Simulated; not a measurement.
## TaW under pressure: fit and missing row

TaW, Cmmm, a = 3.207 Å, b = 4.562 Å, c = 4.508 Å. The structure is a Materials Project entry; whether it is the stable form wasn't checked. The program: PBEsol, PAW, 420 eV, Γ-centred 16×16×10 mesh on 2 atoms, Gaussian smearing 0.10 eV; no spin polarisation. Cell and atoms are relaxed at each pressure, and no other structure is tried, so the rows at high pressure may lie past a change of phase.

```
V (Å³/atom) P (GPa)
          ?    90.01
     14.290    50.00
     15.206    25.01
     15.813    11.99
     16.251     4.00
     16.434     0.96
     16.493     0.02
     16.560    -1.04
```

Problem. Take V0 = 16.493 Å³/atom, count pressures from its P0 = 0.02 GPa, fit the third-order Birch–Murnaghan form to the other rows, and predict the missing volume.

Solution. With the Eulerian strain f = ½[(V0/V)^(2/3) − 1] and y = (P − P0)/[3f(1 + 2f)^(5/2)], the form is the line y = B0 + 1.5 B0 (B0′ − 4) f. Rows (f, y): 0.05015, 261.6; 0.02783, 261.4; 0.01423, 261.4; 0.00495, 261.5; 0.00120, 259.6; -0.00135, 263.5. Means f = 0.01617, y = 261.50; Σ(Δf)² = 0.001951, ΣΔfΔy = -0.004171; the slope is their ratio. y = 261.5 − 2.138 f GPa, so B0 = 261.5 GPa and B0′ = 4 + 2 × (-2.138)/(3 × 261.5) = 3.99. P = 90.01 GPa is met at f = 0.07941 (y = 261.33), so V = V0 (1 + 2f)^(−3/2) = 13.221 Å³/atom. The run gave 13.225 Å³/atom, so the fit is 0.004 Å³/atom too low, a small miss on the scale of the series. The form still works here, 78 % of the fitted range beyond its end.

The mesh isn't the same in all rows (16×16×10, 18×18×10). Spin–orbit coupling is left out, which can shift energies with elements as heavy as these.

Timing: 8 of the runs behind this (inputs of 2 atoms) took 49 to 87 s of wall time each (median 58 s), on 1 to 2 threads of AMD EPYC 7R43 (Zen 3), where recorded. For example: PBEsol cell relaxation, 49 s on 2 threads. Some hosts were shared, and the program was a development build.
